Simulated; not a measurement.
A plane-wave DFT run (scalar-relativistic PAW potentials unless the input names others): input and command.

```yaml
crystal:
  lattice:
    - [3.1747410694, 0.0, 0.0]
    - [0.0, 3.2729289375, 0.0]
    - [0.0, 0.0, 3.2729289375]
  atoms:
    - { symbol: Zr, position: [0.5, 0.5, 0.5] }
    - { symbol: Os, position: [0.0, 0.0, 0.0] }
basis:
  ecutwfc: 500
kpoints:
  mp_grid: { grid: [18, 18, 18] }
hamiltonian:
  xc: r2scan
scf:
  occupations: { method: gaussian, width: 0.15 }
  convergence: { dr2_threshold: 1.0e-20 }
  max_iter: 50
output:
  forces: true
  eigenvalues: true
  stress: true
```

```bash
dft run input.yaml --threads 1 --pin off --max-ram 2560MiB --backend cpu --events-out ev --progress --plain --runs-dir out
```

Abridged log:
```
Basis set: ecut = 500 eV, 879 PW (Γ), exchange–correlation on 96×96×96 points (64 copies of the dense FFT grid, shifted against one another)
Bands: 18, of which v1, the nominal top of the filled ones, is band 14 counted from 1 (13 counted from 0)
Symmetry: 16 space group operations
k-points: 550 of 5832
SCF iter   1: F=—  HF=-15593.857184 eV  |F-HF|=—  |Δ(HF+E_count)|=         —  Δρ=1.95e-2  dr2=2.45e-1  dr2_τ=7.52e-2  ethr=1.77e-3  ⟨swp⟩=4.0  Hψ=39846  notcnv=0
SCF iter   2: F=—  HF=-15593.873978 eV  |F-HF|=—  |Δ(HF+E_count)|=   1.68e-2  Δρ=5.32e-3  dr2=4.29e-3  dr2_τ=1.59e-2  ethr=8.74e-4  ⟨swp⟩=2.0  Hψ=15949  notcnv=0  defer=5
SCF iter   3: F=—  HF=-15593.877467 eV  |F-HF|=—  |Δ(HF+E_count)|=   3.49e-3  Δρ=2.49e-3  dr2=7.59e-4  dr2_τ=2.31e-4  ethr=1.53e-5  ⟨swp⟩=2.0  Hψ=16929  notcnv=0  defer=5
SCF iter   4: F=—  HF=-15593.877933 eV  |F-HF|=—  |Δ(HF+E_count)|=   4.66e-4  Δρ=6.47e-4  dr2=1.03e-4  dr2_τ=2.02e-5  ethr=2.71e-6  ⟨swp⟩=2.9  Hψ=17676  notcnv=0  defer=5
SCF iter   5: F=—  HF=-15593.877947 eV  |F-HF|=—  |Δ(HF+E_count)|=   1.34e-5  Δρ=9.47e-5  dr2=8.43e-7  dr2_τ=1.43e-7  ethr=3.68e-7  ⟨swp⟩=2.5  Hψ=14759  notcnv=0  defer=5
SCF iter   6: F=—  HF=-15593.877937 eV  |F-HF|=—  |Δ(HF+E_count)|=   9.74e-6  Δρ=8.23e-6  dr2=2.04e-8  dr2_τ=3.66e-9  ethr=3.01e-9  ⟨swp⟩=2.0  Hψ=17049  notcnv=0  defer=5
SCF iter   7: F=—  HF=-15593.877937 eV  |F-HF|=—  |Δ(HF+E_count)|=   8.92e-9  Δρ=1.67e-6  dr2=8.59e-10  dr2_τ=9.55e-11  ethr=7.28e-11  ⟨swp⟩=2.7  Hψ=17127  notcnv=0  defer=5
SCF iter   8: F=—  HF=-15593.877937 eV  |F-HF|=—  |Δ(HF+E_count)|=  1.98e-10  Δρ=3.88e-7  dr2=3.55e-11  dr2_τ=4.52e-12  ethr=3.07e-12  ⟨swp⟩=2.5  Hψ=15707  notcnv=0  defer=5
SCF iter   9: F=—  HF=-15593.877937 eV  |F-HF|=—  |Δ(HF+E_count)|=    0.00e0  Δρ=1.07e-7  dr2=6.98e-12  dr2_τ=6.75e-13  ethr=1.27e-13 (applied; sched 1.00e-12)  ⟨swp⟩=2.0  Hψ=15142  notcnv=0  defer=5
SCF iter  10: F=—  HF=-15593.877937 eV  |F-HF|=—  |Δ(HF+E_count)|=  1.09e-11  Δρ=1.19e-8  dr2=8.12e-14  dr2_τ=2.68e-14  ethr=2.49e-14 (applied; sched 1.00e-12)  ⟨swp⟩=2.0  Hψ=12236  notcnv=0  defer=5
SCF iter  11: F=—  HF=-15593.877937 eV  |F-HF|=—  |Δ(HF+E_count)|=  1.09e-11  Δρ=1.29e-9  dr2=3.90e-16  dr2_τ=1.65e-16  ethr=2.90e-16 (applied; sched 1.00e-12)  ⟨swp⟩=2.0  Hψ=14067  notcnv=0  defer=5
SCF iter  12: F=—  HF=-15593.877937 eV  |F-HF|=—  |Δ(HF+E_count)|=  7.28e-12  Δρ=2.88e-10  dr2=2.12e-17  dr2_τ=2.78e-18  ethr=1.39e-18 (applied; sched 1.00e-12)  ⟨swp⟩=2.0  Hψ=17100  notcnv=0  defer=5
SCF iter  13: F=—  HF=-15593.877937 eV  |F-HF|=—  |Δ(HF+E_count)|=  1.82e-12  Δρ=5.79e-11  dr2=1.88e-18  dr2_τ=2.50e-19  ethr=9.19e-19 (applied; sched 1.00e-12)  ⟨swp⟩=1.0  Hψ=9895  notcnv=0  defer=5
SCF iter  14: F=—  HF=-15593.877937 eV  |F-HF|=—  |Δ(HF+E_count)|=  5.46e-12  Δρ=1.73e-11  dr2=2.00e-19  dr2_τ=2.04e-20  ethr=9.19e-19 (applied; sched 1.00e-12)  ⟨swp⟩=1.0  Hψ=9895  notcnv=0  defer=5
SCF iter  15: F=-15593.877937 eV  HF=-15593.877937 eV  |F-HF|=3.64e-12  |Δ(HF+E_count)|=  5.46e-12  Δρ=2.14e-12  dr2=6.08e-22  dr2_τ=1.14e-22  ethr=1.00e-12  ⟨swp⟩=1.0  Hψ=22061  notcnv=0
SCF 1 converged in 15 iterations: F = -15593.877937 eV  dr2 = 6.08e-22
SCF converged after 15 iterations
Free energy (F): -15593.877937 eV
Harris-Foulkes:  -15593.877937 eV  (|F-HF|=3.64e-12)
Internal energy: -15593.873532 eV  (E = F + TS)
E sigma→0 (E₀):  -15593.875735 eV
Entropy (-TS):   -0.004404 eV (-2.202 meV/atom)
Fermi energy:    20.311023 eV
--- Forces (eV/Å), atoms counted from 1 ---
  atom   1  Zr     0.00000000     0.00000000     0.00000000
  atom   2  Os     0.00000000     0.00000000     0.00000000
--- Stress (GPa, compression-positive) ---
       12.899078       0.000000       0.000000
        0.000000       4.213891       0.000000
        0.000000       0.000000       4.213891
  P = ⅓ Tr σ = 7.1090 GPa (71.090 kbar)
```

One setting here is needlessly strict: a threshold far tighter than needed (scf.convergence.dr2_threshold: not typed → 1e-20). It leaves the result as it was and can only cost iterations: the run converged in 15 SCF iterations (reference: 7) with an energy at zero smearing within 0.01 meV/atom of the reference's, pressure 7.11 GPa, largest force 0.000 eV/Å, no gap on the mesh. A reference run from the same start on usual settings converged with pressure 7.11 GPa, largest force 0.000 eV/Å, no gap on the mesh.

The run took 48 s on 1 thread of Arm Neoverse V2 (shared host), peak memory 0.65 GiB.